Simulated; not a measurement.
Density of states of a Ti$_{3}$Sn cell (a packing that fell into a crystal (Pmmn at 0.1 Å)), per eV and atom, broadened by Gaussian smearing of width 0.1 eV and averaged over bins of 0.3 eV, from 8 eV under the Fermi level at most up to where the solved bands end.

The calculation used an electronic-structure code, DFT PBE, scalar-relativistic, plane waves, PAW.

Plane waves to 420 eV, a k mesh through Γ of 6×7×6 on the computed 8-atom cell and Gaussian smearing (0.10 eV); no spin polarisation.

```xyz
8
Lattice="5.7264 -0.0120 -0.0168 0.0100 4.7680 -0.0096 0.0183 0.0108 5.2898" Properties=species:S:1:pos:R:3 pbc="T T T"
Ti    2.9101    0.5621    3.1515
Ti    1.4766    2.9515    4.2559
Ti    4.3257    0.5538    0.4882
Ti    1.4797    0.5597    0.4954
Ti    0.0463    2.9492    1.5999
Ti    4.3571    2.9455    4.2464
Sn    0.0473    0.5684    3.2226
Sn    2.9091    2.9428    1.5287
```

```tsv
E − E_F (eV)	total	Ti 3d	Sn 5p	Ti 4s	Sn 5s
-7.90	0.554	0.076	0.010	0.084	0.372
-7.60	0.311	0.057	0.005	0.026	0.218
-7.30	0.012	0.003	0.000	0.000	0.008
-7.00	0.000	0.000	0.000	0.000	0.000
-6.70	0.000	0.000	0.000	0.000	0.000
-6.40	0.000	0.000	0.000	0.000	0.000
-6.10	0.000	0.000	0.000	0.000	0.000
-5.80	0.000	0.000	0.000	0.000	0.000
-5.50	0.000	0.000	0.000	0.000	0.000
-5.20	0.005	0.000	0.002	0.002	0.000
-4.90	0.114	0.012	0.045	0.046	0.002
-4.60	0.403	0.058	0.163	0.141	0.013
-4.30	0.509	0.096	0.215	0.148	0.019
-4.00	0.353	0.085	0.147	0.082	0.019
-3.70	0.357	0.092	0.156	0.080	0.013
-3.40	0.395	0.118	0.184	0.068	0.009
-3.10	0.516	0.188	0.241	0.064	0.007
-2.80	0.543	0.220	0.244	0.058	0.005
-2.50	0.749	0.340	0.313	0.075	0.003
-2.20	0.862	0.445	0.331	0.063	0.003
-1.90	0.420	0.256	0.109	0.041	0.001
-1.60	0.718	0.530	0.070	0.092	0.003
-1.30	1.140	0.915	0.058	0.117	0.005
-1.00	1.274	1.050	0.078	0.082	0.004
-0.70	1.533	1.307	0.069	0.058	0.009
-0.40	1.021	0.905	0.043	0.026	0.004
-0.10	0.981	0.895	0.035	0.017	0.002
0.20	1.324	1.214	0.043	0.020	0.004
0.50	1.592	1.455	0.051	0.028	0.007
```

The columns after the total are the largest Löwdin projections on the valence shells of the potentials, so they needn't add up, and the weight of a shell that a potential lacks goes to other orbitals. The cell has no gap on the mesh.

Cost: 2 runs of about 1.4 core-minutes in all (earlier runs that led there not counted), on Intel Xeon 6975P-C (Granite Rapids) (shared hosts).